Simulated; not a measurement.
# Zn3In2O6: a relaxation

Aim: relax the cell and atoms of Zn3In2O6.

Method: DFT r2SCAN, scalar-relativistic, plane waves, PAW.

### Step 1. The structure to begin with

It takes space group R3m (No. 160, trigonal). Conventional cell: a = 3.457 Å, b = 3.457 Å, c = 42.488 Å, α = 90.00°, β = 90.00°, γ = 120.00°. Around Zn (site symmetry 3m) lie 4 O at 1.97 to 2.09 Å. Zn (site symmetry 3m) has 4 O at 2.00 to 2.06 Å as nearest neighbours. Around Zn (site symmetry 3m) lie 4 O at 2.01 to 2.07 Å. In (site symmetry 3m) has 6 O at 2.24 to 2.26 Å as nearest neighbours. Around In (site symmetry 3m) lie 5 O at 2.00 to 2.24 Å. O (site symmetry 3m) is surrounded by 3 Zn at 2.09 Å and 1 In at 2.20 Å. Around O (site symmetry 3m) lie 4 Zn at 2.01 to 2.06 Å. O (site symmetry 3m) has 3 In at 2.00 Å as nearest neighbours. Only part of the 11 independent sites is listed.

Coordinates:

```
Zn In O
1.0
     1.72834    0.99786   14.16268
    -1.72834    0.99786   14.16268
     0.00000   -1.99572   14.16268
Zn In O
3 2 6
Cartesian
  0.0000 0.0000 31.3290
  0.0000 0.0000 11.1133
  0.0000 0.0000 36.9125
  0.0000 0.0000 42.4584
  0.0000 0.0000 5.8140
  0.0000 0.0000 3.6092
  0.0000 0.0000 38.9203
  0.0000 0.0000 34.2393
  0.0000 0.0000 8.0549
  0.0000 0.0000 29.3602
  0.0000 0.0000 13.1151
```

Source of the structure: the Materials Project (structure only).

### Step 2. Probe: one point at the start

input.yaml reads:

```yaml
crystal:
  lattice:
    - [1.7283421392, 0.9978587993, 14.1626783675]
    - [-1.7283421392, 0.9978587993, 14.1626783675]
    - [0.0, -1.9957175986, 14.1626783675]
  atoms:
    - { symbol: Zn, position: [0.73736, 0.73736, 0.73736] }
    - { symbol: Zn, position: [0.261564, 0.261564, 0.261564] }
    - { symbol: Zn, position: [0.868774, 0.868774, 0.868774] }
    - { symbol: In, position: [0.999303, 0.999303, 0.999303] }
    - { symbol: In, position: [0.136838, 0.136838, 0.136838] }
    - { symbol: O, position: [0.084947, 0.084947, 0.084947] }
    - { symbol: O, position: [0.916029, 0.916029, 0.916029] }
    - { symbol: O, position: [0.805858, 0.805858, 0.805858] }
    - { symbol: O, position: [0.18958, 0.18958, 0.18958] }
    - { symbol: O, position: [0.691023, 0.691023, 0.691023] }
    - { symbol: O, position: [0.308678, 0.308678, 0.308678] }
basis:
  ecutwfc: 500
kpoints:
  mp_grid: { grid: [6, 6, 6] }
hamiltonian:
  xc: r2scan
scf:
  occupations: { method: gaussian, width: 0.1 }
output:
  forces: true
  stress: true
  eigenvalues: true
```

Command:

```console
$ dft run input.yaml --threads 2 --pin off --max-ram 5120MiB --backend cpu --events-out ev --progress --plain --runs-dir out
```

Standard output:

```text
[... 44 lines left out ...]
SCF 1 converged in 10 iterations: F = -24614.551407 eV  dr2 = 2.64e-8
SCF converged after 10 iterations
Free energy (F): -24614.551407 eV
Harris-Foulkes:  -24614.551407 eV  (|F-HF|=2.62e-8)
Internal energy: -24614.551407 eV  (E = F + TS)
E sigma→0 (E₀):  -24614.551407 eV
Fermi energy:    7.255577 eV
--- Per-component energies (eV) ---
  E_band       = -38.035323
  E_kinetic    = 1929.685647
  E_local      = -9428.760397  (includes V_loc(G=0)·N_el)
  E_nonlocal   = 2901.143862
  E_hartree    = 3807.023999
  E_xc         = -1203.542040
  E_vxc        = -993.306311  (∫ρ·V_xc dr)
  E_paw        = -14907.088026  (= ΣΔE_a)
  E_vpaw       = -2123.773960  (= ΣTr[D̂ρ^β])
  E_aug_tail   = 0.005949  (compensation charges beyond the density's cutoff)
  E_vtau       = 62.928114  (kinetic-family band-sum trace: ∫τ·v_τ [+ j·A + Jᵃ·Aᵃ] dr)
  E_ewald      = -7714.211990
  E_core_change = 1.191590  (= ΣΔE_core)
  E_smearing   = -0.000000  (= −TS)
  E_closure    = -0.000000  (closes the sum)
  Σ components = -24614.551407   (vs F -24614.551407, Δ=0.00e0)
--- Forces (eV/Å), atoms counted from 1 ---
  atom   1  Zn     0.00000000    -0.00000000    -0.08386753
  atom   2  Zn     0.00000000     0.00000000     0.05733497
  atom   3  Zn     0.00000000    -0.00000000     0.06158994
  atom   4  In     0.00000000     0.00000000     0.01027634
  atom   5  In     0.00000000     0.00000000     0.07030399
  atom   6  O      0.00000000    -0.00000000     0.07345648
  atom   7  O      0.00000000     0.00000000    -0.09438718
  atom   8  O      0.00000000     0.00000000    -0.12716573
  atom   9  O      0.00000000    -0.00000000    -0.03792252
  atom  10  O      0.00000000     0.00000000     0.04946463
  atom  11  O      0.00000000     0.00000000     0.02090903
  max |Σ_I F_I| component: 7.57e-6 eV/Å
--- Stress (GPa, compression-positive) ---
       -6.437733       0.000000       0.000000
        0.000000      -6.437733       0.000000
        0.000000       0.000000      -6.423161
  P = ⅓ Tr σ = -6.4329 GPa (-64.329 kbar)
--- Band table (eV; the first three rows and the last of 32) ---
  k-point 0: bands = ["-13.4039", "-11.6313", "-11.3038", "-11.1412", "-10.8015", "-10.5478", "-7.4129", "-7.4129", "-6.5602", "-6.5602", "-6.3243", "-6.3243", "-6.2619", "-6.0814", "-6.0814", "-5.9211", "1.2787", "1.4995", "1.4995", "1.6323", "1.6708", "1.6708", "1.7482", "1.7482", "2.0616", "2.2065", "2.2568", "2.2568", "2.5722", "2.5722", "2.6636", "2.6636", "3.1437", "3.6692", "4.3880", "4.3880", "4.6775", "5.1402", "5.4475", "5.4475", "5.8424", "5.8424", "6.2544", "6.2544", "6.3635", "6.3635", "6.4342", "6.7855", "6.7855", "7.6994", "9.5047", "9.9240", "11.3703", "11.8883", "12.8018", "16.6057", "16.9370"]
  k-point 1: bands = ["-13.3180", "-11.4918", "-11.2386", "-11.0577", "-10.7772", "-10.6318", "-7.3068", "-7.2849", "-6.6191", "-6.5685", "-6.2713", "-6.2361", "-6.1698", "-6.0770", "-6.0338", "-5.9028", "1.3324", "1.4781", "1.5822", "1.5972", "1.6397", "1.7568", "1.7814", "1.8459", "1.9668", "2.1481", "2.2534", "2.3682", "2.5499", "2.5686", "2.5957", "2.6631", "2.9020", "3.6166", "3.8527", "3.9587", "4.2596", "4.8547", "5.0890", "5.0912", "5.5016", "5.6773", "5.7723", "5.9878", "6.0632", "6.1909", "6.2126", "6.5249", "6.6056", "9.0532", "10.1884", "10.6821", "11.9962", "12.5940", "13.6022", "16.1255", "16.3811"]
  k-point 2: bands = ["-13.1573", "-11.2214", "-11.1011", "-10.9213", "-10.8224", "-10.6208", "-7.0107", "-6.9397", "-6.7309", "-6.5846", "-6.2428", "-6.2284", "-6.1149", "-5.9988", "-5.9331", "-5.6299", "0.7518", "1.3926", "1.5545", "1.6373", "1.7408", "1.8132", "1.9161", "1.9305", "1.9923", "2.0696", "2.2581", "2.2760", "2.4365", "2.5530", "2.6031", "2.6590", "2.8019", "3.1696", "3.2518", "3.5300", "3.7965", "3.9907", "4.2187", "4.5049", "5.0408", "5.2380", "5.3660", "5.5367", "5.5553", "5.9924", "6.0235", "6.3745", "6.3893", "10.9368", "11.6805", "12.0279", "12.8384", "13.5467", "14.5564", "15.0520", "15.4059"]
  k-point 31: bands = ["-13.4039", "-11.6288", "-11.3250", "-11.1073", "-10.8245", "-10.5401", "-7.4129", "-7.4129", "-6.5602", "-6.5602", "-6.3243", "-6.3243", "-6.2621", "-6.0814", "-6.0814", "-5.9209", "1.2934", "1.4995", "1.4995", "1.6708", "1.6708", "1.6981", "1.7482", "1.7482", "1.7911", "2.2568", "2.2568", "2.5721", "2.5721", "2.5951", "2.6637", "2.6637", "2.8307", "3.9062", "4.3769", "4.3879", "4.3879", "5.4484", "5.4484", "5.5680", "5.8418", "5.8418", "6.0140", "6.2498", "6.2498", "6.3687", "6.3687", "6.7849", "6.7849", "8.3046", "8.6478", "10.6780", "10.9846", "11.9191", "12.8243", "16.6592", "16.7790"]
```

Run time: 69 s. Hardware: 2 threads of Intel Xeon at 2.50GHz (Skylake/Cascade Lake), shared host; peak memory 0.83 GiB.

From the probe: pressure -6.4 GPa, largest force 0.13 eV/Å, gap on this mesh 0.91 eV. By this gap the next run takes a mesh of 12×12×12 and a smearing of 0.02 eV.

### Step 3. The relaxation

Changes to input.yaml since step 2:

```diff
@@ -20,3 +20,3 @@
 kpoints:
-  mp_grid: { grid: [6, 6, 6] }
+  mp_grid: { grid: [12, 12, 12] }
 hamiltonian:
@@ -24,3 +24,3 @@
 scf:
-  occupations: { method: gaussian, width: 0.1 }
+  occupations: { method: gaussian, width: 0.02 }
 output:
@@ -29 +29,10 @@
   eigenvalues: true
+  write_density: true
+  write_potential: true
+  elf: true
+  volumetric_format: npy
+relax:
+  adjacent_minimum: "off"
+  f_tol: 0.005
+  max_steps: 80
+  cell: { stress_tol: 0.05 }
```

Command:

```console
$ dft run input.yaml --threads 2 --pin off --max-ram 5120MiB --backend cpu --events-out ev --progress --plain --runs-dir out
```

Standard output:

```text
Warning: RAYON_NUM_THREADS=2 ignored (pool sized by the plan → 2); use --threads N
basis.fft_grid_basis auto: the FFT boxes are laid along the combinations [[1, -1, 0], [0, 1, 0], [0, -1, 1]] of the cell's own vectors, 3.457, 14.303 and 3.457 Å long. The dense box has 27×108×27 points. Along the cell's own vectors, as sized, it would have 108×108×108, 16.00 times as many. Of the 6 symmetry operations that the crystal satisfies within crystal.symmetry.tolerance (time reversal apart; of a slab, those that keep its plane) the dense box along the cell's own vectors carries 6, and the one as laid loses 4 of those. basis.fft_grid_basis: typed keeps the cell's own vectors: state it where this run's energies or levels are differenced outside the engine with another run's, or held beside a run that keeps those vectors. Those combinations have planes normal to reciprocal vector 3, as the cell's own vectors have. Each planar average written beside output.write_density, output.write_potential has a row for each plane of the box: 27. The volumetric files lie along those combinations, not along the cell's own vectors: a cube or XSF file states them, and fields.json those of NumPy files.
Engine: dft, x86_64-unknown-linux-gnu
Pseudopotentials: kind: paw
Pseudopotential: Zn, paw, valence charge 12, recommended cutoff 500 eV (meta_gga), Zn.paw
Pseudopotential: In, paw, valence charge 13, recommended cutoff 500 eV (meta_gga), In.paw
Pseudopotential: O, paw, valence charge 6, recommended cutoff 500 eV (meta_gga), O.paw
Functional definition: r2SCAN
  parameter k0 = 0.174
  parameter k1 = 0.065
  parameter a1 = 4.9479
  exchange = r2scan_x(k0 = k0, k1 = k1, a1 = a1)
  correlation = r2scan_c
Crystal: 11 atoms, lattice volume = 146.553 Å³
Basis set: ecut = 500 eV, 3729 PW (Γ), FFT grids on a1−a2, a2, −a2+a3, exchange–correlation on 108×432×108 points (64 copies of the dense FFT grid, shifted against one another)
Bands: 60, of which v1, the nominal top of the filled ones, is band 49 counted from 1 (48 counted from 0)
Symmetry: 6 space group operations
Space group: R3m (ITA 160), of the structure as read, at distance tolerance 5.3e-5 Å
k-points: 189 of 1728 (time reversal used)
Non-local potential: Zn, projectors of the file, l = 0: 2, l = 1: 2, l = 2: 3, l = 3: 1
Non-local potential: In, projectors of the file, l = 0: 2, l = 1: 2, l = 2: 2, l = 3: 2
Non-local potential: O, projectors of the file, l = 0: 2, l = 1: 2, l = 2: 1
PAW form: soft (Blöchl's): semilocal exchange-correlation on the pseudo side does not see the compensation charge
PAW frozen core: Zn, regenerated for the run's functional (the file was generated under x = pbe(κ = 0.804, μ = 0.2195149727645171), c = pbe(β = 0.06672455060314922))
PAW frozen core: In, regenerated for the run's functional (the file was generated under x = pbe(κ = 0.804, μ = 0.2195149727645171), c = pbe(β = 0.06672455060314922))
PAW frozen core: O, regenerated for the run's functional (the file was generated under x = pbe(κ = 0.804, μ = 0.2195149727645171), c = pbe(β = 0.06672455060314922))
PAW one-centre angular grid: Zn, 590 points (default); XC on 261 of its mesh's 2673 points in the sphere
PAW one-centre angular grid: In, 590 points (default); XC on 289 of its mesh's 2783 points in the sphere
PAW one-centre angular grid: O, 302 points (default); XC on 160 Gauss nodes
Initial density: superposition of atomic densities (neutral atoms: chi_scale 0, normalization atom), corrected by the library's trained network
Initial wavefunctions: pseudopotential atomic-orbital guess
Functional: x = r2scan, c = r2scan; τ floored in thin density (d = 2e-4 eV/Å³)
SCF iter   1: F=—  HF=-24614.467887 eV  |F-HF|=—  |Δ(HF+E_count)|=         —  Δρ=1.62e-2  dr2=2.20e-1  dr2_τ=2.84e-1  ethr=1.77e-3  ⟨swp⟩=6.3  Hψ=42362  notcnv=0  defer=33
preconditioner: auto → Resta (q_TF=auto, 2.551 Å⁻¹)  ε∞=5.2  [insulator: Δε(μ)=1.165 eV  Ē_g=14.734 eV  σ=0.020 eV  W_gap=1.00  n_scr=46 (ndim 8)  ℏωp=30.4 eV  f_vac=0.056  D(μ)=0.00/eV (n_scr^D=0)  ε∞_Penn≈5.2]
SCF iter   2: F=—  HF=-24614.561124 eV  |F-HF|=—  |Δ(HF+E_count)|=   9.32e-2  Δρ=5.44e-3  dr2=3.33e-2  dr2_τ=2.00e-3  ethr=2.24e-4  ⟨swp⟩=2.6  Hψ=20423  notcnv=0  defer=1080
SCF iter   3: F=—  HF=-24614.555775 eV  |F-HF|=—  |Δ(HF+E_count)|=   5.35e-3  Δρ=4.02e-3  dr2=1.35e-2  dr2_τ=6.26e-4  ethr=3.39e-5  ⟨swp⟩=2.0  Hψ=17379  notcnv=0  defer=1080
SCF iter   4: F=—  HF=-24614.553435 eV  |F-HF|=—  |Δ(HF+E_count)|=   2.34e-3  Δρ=5.39e-4  dr2=5.92e-4  dr2_τ=9.59e-5  ethr=1.38e-5  ⟨swp⟩=2.0  Hψ=16968  notcnv=0  defer=1080
SCF iter   5: F=—  HF=-24614.553500 eV  |F-HF|=—  |Δ(HF+E_count)|=   6.48e-5  Δρ=3.09e-4  dr2=1.02e-4  dr2_τ=1.28e-5  ethr=6.04e-7  ⟨swp⟩=2.1  Hψ=20392  notcnv=0  defer=1075
SCF iter   6: F=—  HF=-24614.553532 eV  |F-HF|=—  |Δ(HF+E_count)|=   3.22e-5  Δρ=1.41e-4  dr2=3.02e-5  dr2_τ=3.36e-6  ethr=1.04e-7  ⟨swp⟩=2.0  Hψ=19409  notcnv=0  defer=1075
SCF iter   7: F=—  HF=-24614.553644 eV  |F-HF|=—  |Δ(HF+E_count)|=   1.12e-4  Δρ=4.51e-5  dr2=2.73e-6  dr2_τ=3.29e-7  ethr=3.08e-8  ⟨swp⟩=2.0  Hψ=19963  notcnv=0  defer=1075
SCF iter   8: F=—  HF=-24614.553644 eV  |F-HF|=—  |Δ(HF+E_count)|=   6.29e-8  Δρ=1.61e-5  dr2=3.73e-7  dr2_τ=2.67e-8  ethr=2.79e-9  ⟨swp⟩=2.0  Hψ=19523  notcnv=0  defer=1075
SCF iter   9: F=—  HF=-24614.553645 eV  |F-HF|=—  |Δ(HF+E_count)|=   1.46e-7  Δρ=9.62e-6  dr2=1.25e-7  dr2_τ=1.03e-8  ethr=1.02e-10  ⟨swp⟩=15.2  Hψ=89668  notcnv=0
SCF iter  10: F=-24614.553645 eV  HF=-24614.553645 eV  |F-HF|=2.69e-8  |Δ(HF+E_count)|=   1.97e-8  Δρ=4.76e-6  dr2=2.66e-8  dr2_τ=2.21e-9  ethr=1.02e-10  ⟨swp⟩=8.1  Hψ=71624  notcnv=0
SCF 1 converged in 10 iterations: F = -24614.553645 eV  dr2 = 2.66e-8
relax step   1: F+E_penalty+E_count = -24614.55364458 eV  Δ(F+E_penalty+E_count) = +0.000e0 eV  max|allowed force component| = 1.260e-1 eV/Å  Δτ_max = 0.0000 Å  P = -6.429 GPa  Ω = 146.553 Å³  (10 SCF iters, dr2 threshold 1.00e-7 eV, accepted)
Crystal: 11 atoms, lattice volume = 141.046 Å³
Basis set: ecut = 500 eV, 3603 PW (Γ), FFT grids on a1−a2, a2, −a2+a3, exchange–correlation on 108×432×108 points (64 copies of the dense FFT grid, shifted against one another)
Initial density: handed on by an earlier stage of this run
Initial wavefunctions: those handed on with the density
iter 1 solved again at ethr=2.53e-5 eV; its pass at ethr=3.10e-3 eV (dr2=2.48e-2 eV) is discarded
SCF iter   1: F=—  HF=-24614.609986 eV  |F-HF|=—  |Δ(HF+E_count)|=         —  Δρ=4.33e-3  dr2=2.38e-2  dr2_τ=1.16e-1  ethr=2.53e-5  ⟨swp⟩=3.1  Hψ=48899  notcnv=0
preconditioner: auto → Resta (q_TF=auto, 2.568 Å⁻¹)  ε∞=5.3  [insulator: Δε(μ)=1.099 eV  Ē_g=14.894 eV  σ=0.020 eV  W_gap=1.00  n_scr=46 (ndim 8)  ℏωp=31.0 eV  f_vac=0.046  D(μ)=0.00/eV (n_scr^D=0)  ε∞_Penn≈5.3]
SCF iter   2: F=—  HF=-24614.685301 eV  |F-HF|=—  |Δ(HF+E_count)|=   7.53e-2  Δρ=2.39e-3  dr2=8.23e-3  dr2_τ=3.08e-4  ethr=2.43e-5  ⟨swp⟩=3.4  Hψ=24841  notcnv=0
SCF iter   3: F=—  HF=-24614.684354 eV  |F-HF|=—  |Δ(HF+E_count)|=   9.46e-4  Δρ=1.38e-3  dr2=2.11e-3  dr2_τ=3.61e-4  ethr=8.40e-6  ⟨swp⟩=2.0  Hψ=22429  notcnv=0
SCF iter   4: F=—  HF=-24614.683978 eV  |F-HF|=—  |Δ(HF+E_count)|=   3.76e-4  Δρ=5.17e-4  dr2=3.08e-4  dr2_τ=1.52e-5  ethr=2.16e-6  ⟨swp⟩=2.0  Hψ=18906  notcnv=0
SCF iter   5: F=—  HF=-24614.684162 eV  |F-HF|=—  |Δ(HF+E_count)|=   1.83e-4  Δρ=2.41e-4  dr2=8.56e-5  dr2_τ=6.60e-6  ethr=3.15e-7  ⟨swp⟩=2.0  Hψ=19301  notcnv=0
SCF iter   6: F=—  HF=-24614.684141 eV  |F-HF|=—  |Δ(HF+E_count)|=   2.06e-5  Δρ=1.20e-4  dr2=1.23e-5  dr2_τ=9.45e-7  ethr=8.74e-8  ⟨swp⟩=2.0  Hψ=20350  notcnv=0
SCF iter   7: F=—  HF=-24614.684139 eV  |F-HF|=—  |Δ(HF+E_count)|=   2.49e-6  Δρ=3.69e-5  dr2=1.54e-6  dr2_τ=1.62e-7  ethr=1.26e-8  ⟨swp⟩=2.0  Hψ=17505  notcnv=0
```

Wall time 15 min (2 threads of Intel Xeon at 2.50GHz (Skylake/Cascade Lake), shared host).

Time ran out before the run ended; nothing from it is used below.

### Step 4. What came out

```
                           quantity                         value
                              probe                     converged
                              relax                       timeout
probe: pressure, largest force, gap  -6.4 GPa, 0.13 eV/Å, 0.91 eV
```

What this shows: Only the probe's values stand, at the starting geometry and on a coarse mesh.

The gaps are Kohn-Sham values of a semilocal functional, not quasiparticle or optical gaps. Such gaps usually fall short of the measured ones.
